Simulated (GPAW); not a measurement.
Runs of GPAW 26.7.0 on TiS. Symmetry: P-6m2, No. 187, hexagonal system. Conventional cell: a = 3.267 Å, b = 3.267 Å, c = 3.217 Å, α = 90.00°, β = 90.00°, γ = 120.00°. Around Ti (site symmetry -6m2) lie 6 S at 2.48 Å. S (site symmetry -6m2) is surrounded by 6 Ti at 2.48 Å. The cell comes from a database or a generator and needn't be the stable form of this composition.

```csv
level,potentials or basis,U,cell,smearing,gap on the mesh (eV),pressure (GPa)
PBEsol,"PAW data sets generated in the run's folder for this functional, pw",-,as given,gaussian 0.1 eV,none,-5.4
PBEsol,"PAW data sets generated in the run's folder for this functional, pw",-,as given,gaussian 0.02 eV,none,-5.4
LDA,"the program's PAW data sets (release 1.2.1) made for this functional, pw",-,as given,gaussian 0.1 eV,none,(a)
PBE+D3(BJ)+U,"GPAW PAW data sets (gpaw-data 1.2.1), pw",Ti d U = 3 eV,"atoms moved at random, drawn with an rms of 0.1 Å",fermi-dirac 0.05 eV,none,-0.9
```

Alike in all rows: task single point; no spin polarisation; k mesh 9 × 9 × 8; cutoff (eV) 600.

**Question.** Estimate the missing entries.

**Answer.** (a) -9.1.

Caveats: U without spin polarisation on a metal has little footing (some runs); pairwise dispersion overbinds metals, which lowers pressure and volume (some runs); forces of over 1 eV/Å show positions far from the minimum, so gaps and moduli don't describe the material at rest (some runs).

A gap of «none» marks a metal or a gap under the smearing width.

Wall time of the runs with 2 atoms in the input: LDA single point, 28 s; PBEsol single point (2 runs), 31 to 32 s each; PBE+D3(BJ)+U single point, 2.9 min. They ran on one thread of Arm Neoverse N1. This isn't a like-for-like benchmark. The hosts were shared with other jobs, which can slow a run.
